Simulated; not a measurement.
Response of Li$_{3}$Sb to small distortions

```
CELL_PARAMETERS angstrom
0.00000 3.27950 3.27950
3.27950 0.00000 3.27950
3.27950 3.27950 0.00000
ATOMIC_POSITIONS crystal
Li 0.50000 0.50000 0.50000
Li 0.25000 0.25000 0.25000
Li 0.75000 0.75000 0.75000
Sb 0.00000 0.00000 0.00000
```

Atoms are numbered in the order listed.

The geometry is COD entry 1011380, unchecked; take it as a test cell. It is an old determination, and later ones may differ.

Spin–orbit coupling is left out, though it moves levels of the heavy atoms by tenths of an eV or more.

All numbers below come from DFT, LDA, all-electron LAPW, scalar-relativistic.

The runs use a Γ-centred 11×11×11 k mesh, Fermi–Dirac smearing of 0.08 eV, basis error target 0.5 meV/atom, no spin polarisation.

The unchanged cell is at -2.59 GPa.

x, y and z are the Cartesian axes of the cell as listed; fractional coordinates follow a strain, and an engineering shear is twice the off-diagonal strain component.

(1) With this change (equal xy, yz and zx engineering shear strains of -2 %), what becomes of the energy and stress and forces and gap?

With equal xy, yz and zx engineering shear strains of -1 %: energy change under 1 meV/atom; stress change (xx, yy, zz, yz, xz, xy) 0.01, 0.01, 0.01, 0.46, 0.46, 0.46 GPa, compression positive; gap on the k mesh 0.77 → 0.71 eV.

With equal xy, yz and zx engineering shear strains of +1 %: energy change under 1 meV/atom; stress change (xx, yy, zz, yz, xz, xy) 0.01, 0.01, 0.01, -0.45, -0.45, -0.45 GPa, compression positive; gap on the k mesh 0.77 → 0.74 eV.

With equal xy, yz and zx engineering shear strains of +2 %: energy change +3 meV/atom; stress change (xx, yy, zz, yz, xz, xy) 0.04, 0.04, 0.04, -0.88, -0.88, -0.88 GPa, compression positive; change of the force on Li2 (0.019, 0.019, 0.019) eV/Å; gap on the k mesh 0.77 → 0.71 eV.

Answers

(1) Energy change +3 meV/atom; stress change (xx, yy, zz, yz, xz, xy) 0.05, 0.05, 0.05, 0.93, 0.93, 0.93 GPa, compression positive; change of the force on Li3 (0.013, 0.013, 0.013) eV/Å; gap on the k mesh 0.77 → 0.66 eV.

Time and hardware: 5 timed runs behind this (inputs of 4 atoms) took 12 to 33 s of wall time each (median 31 s), on one thread of Arm Neoverse V2 or Intel Xeon 6975P-C (Granite Rapids). Launch command: `dft run input.yaml --threads 1 --pin off --max-ram 4096MiB --backend cpu --events-out ev --progress --plain --runs-dir out`. The hosts were shared, so the times are rough. The program was a development build.
